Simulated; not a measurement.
**Does relaxation matter for the field gradients of KBr with Ag replacing K?**

Start: a supercell of KBr (rock salt type, Fm-3m) built from a COD entry, with all atoms left at the host's positions.

Space group Fm-3m (No. 225); a = 19.8000 Å.

| site | Wyckoff | site symmetry | x | y | z |
| --- | --- | --- | --- | --- | --- |
| Ag | 4a | m-3m | 0.0000 | 0.0000 | 0.0000 |
| K2 | 48h | m.m2 | 0.1667 | 0.1667 | 0.0000 |
| K5 | 32f | .3m | 0.3333 | 0.1667 | 0.1667 |
| K15 | 24e | 4m.m | 0.5000 | 0.5000 | 0.3333 |
| Br28 | 32f | .3m | 0.1667 | 0.1667 | 0.1667 |
| Br30 | 24e | 4m.m | 0.5000 | 0.5000 | 0.1667 |
| Br32 | 48i | m.m2 | 0.5000 | 0.3333 | 0.3333 |
| Br41 | 4b | m-3m | 0.5000 | 0.5000 | 0.5000 |

One atom of each set is listed; the run and its k-mesh use a cell of 54 atoms with edges of 14.00, 14.00, 14.00 Å.

Level of theory: DFT, PBE, plane waves and PAW, scalar-relativistic, 420 eV cutoff, Γ-centred 2×2×2 k-points, Fermi–Dirac smearing 0.01 eV.

The largest force at the start is 0.35 eV/Å. Relaxing the ions at fixed cell moves them by 0.243 Å at most (atom 30, Br) and 0.085 Å rms.

| site | moved (Å) | first shell before | first shell after | V_zz before (10²¹ V/m²) | η before |
| --- | --- | --- | --- | --- | --- |
| Ag | 0.000 | 6 Br at 3.30 Å | 6 Br at 3.06 Å | 0.00 | – |
| K2 | 0.038 | 6 Br at 3.30 Å | 6 Br at 3.28–3.32 Å | 0.045 | 0.82 |
| K15 | 0.055 | 6 Br at 3.30 Å | 6 Br at 3.30–3.49 Å | 0.090 | 0.00 |
| Br28 | 0.004 | 6 K at 3.30 Å | 6 K at 3.30 Å | -0.15 | 0.00 |
| Br30 | 0.243 | 5 K at 3.30 Å, 1 Ag at 3.30 Å | 1 Ag at 3.06 Å, 5 K at 3.28–3.49 Å | 7.61 | 0.00 |
| Br32 | 0.006 | 6 K at 3.30 Å | 6 K at 3.30–3.32 Å | 0.078 | 0.38 |

Task: What are V_zz and η after the relaxation?

Result: 

```csv
site,V_zz after,η after,change of V_zz
Ag,0.00,–,0.00
K2,-0.36,0.92,–
K15,0.50,0.00,+0.41
Br28,-0.23,0.00,-0.08
Br30,7.73,0.00,+0.12
Br32,0.86,0.27,+0.78
```

The largest change of V_zz along a kept axis is on Br32, from 0.078 to 0.86. In per cent, |V_zz| changes by +2 on Br (all sites that start above 0.5). On K2 the largest principal value lies along another axis in the second run, so the two V_zz can't be compared directly. Other sites with |V_zz| of 0.02 or less aren't listed.

The defect repeats with the cell of 54 atoms, so it feels its images: sites between two images don't show the values beside a lone defect, and zeros or small values of η there can come from the images' arrangement. Without spin–orbit coupling (the program notes it for Ag) the gradients can shift by some per cent, and by up to a factor of two, as the program warns.
Before: The neighbours have not yet relaxed around the defect (largest force 0.35 eV/Å), so a real crystal will differ.
After: The relaxation keeps the site symmetry m-3m of the start, so the impurity can't leave its site; a start off the site could end lower.

Cost: of two timed runs behind this (inputs of 54 atoms), the shorter needed 57 s of wall time and the longer 2 min, on 4 threads of Arm Neoverse V1. Launch command: `dft run input.yaml --threads 4 --pin off --max-ram 8192MiB --backend cpu --events-out ev --progress --plain --runs-dir out`. The machines were shared, so the times are rough. The program was a development build.
